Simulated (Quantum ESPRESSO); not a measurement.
AlGaP2 under changes of volume

One of the cells (20.379 Å³/atom); the others are scaled copies at fixed shape and fractional positions:

```xyz
4
Lattice="3.8655 0.0000 0.0000 0.0000 3.8655 0.0000 0.0000 0.0000 5.4556" Properties=species:S:1:pos:R:3 pbc="T T T"
Ga    0.0000    0.0000    0.0000
P     1.9327    0.0000    4.0896
P     0.0000    1.9327    1.3660
Al    1.9327    1.9327    2.7278
```

The cell comes from a database or a generator and needn't be the stable form of this composition.

| Quantity | Value |
| --- | --- |
| Program | Quantum ESPRESSO 7.5 |
| Functional | PBEsol |
| Potentials or basis | GBRV 1.5 PBEsol |
| Cutoff | 762 eV |
| Density cutoff | 6095 eV |
| k mesh | 7 × 7 × 5 |
| Occupations | fermi-dirac, width 0.05 eV |
| Spin | no spin polarisation |

```tsv
volume (Å³/atom)	energy over the lowest point (meV/atom)	pressure (GPa)	gap on the mesh (eV)
19.157	18.64	5.5	1.39
19.564	7.30	3.3	1.43
19.972	1.26	1.4	1.47
20.379	0.00	-0.4	1.51
20.787	?	?	?
21.195	9.90	-3.4	1.57
21.602	20.24	-4.7	1.59
```

Q: What does the run at 20.787 Å³/atom give?

A: Energy over the lowest point 3.02 meV/atom; pressure -2.0 GPa; gap on the mesh 1.54 eV.

Worked out: A Birch-Murnaghan fit of order 3 (a polynomial in V^(-2/3)) to the other rows has its minimum at 20.29 Å³/atom with B0 = V·E''(V) = 86 GPa and B' = 4.3 at fixed shape and positions, which overstates the stiffness. It gives 3.02 meV/atom at 20.787 Å³/atom, against the run's 3.02, and -dE/dV = -2.0 GPa, against -2.0. A parabola through the other rows of the gap, of slope 1.52 eV per unit of ln V there, gives 1.54 eV, against the run's 1.54.

Energies are extrapolated to zero smearing.

Caveats: an odd mesh through Γ misses points on the zone boundary, where band edges often lie. Spin-orbit coupling on Ga is left out.

Timing: 7 timed runs behind this (PBEsol single point; inputs of 4 atoms) took 46 to 62 s of wall time each (median 51 s), on 2 MPI ranks of Intel Xeon Platinum 8375C (Ice Lake). Launch command: `OMP_NUM_THREADS=1 mpirun -n 2 pw.x -nk 2 -in pw.in > pw.out`. The hosts were shared with other jobs, which can slow a run.
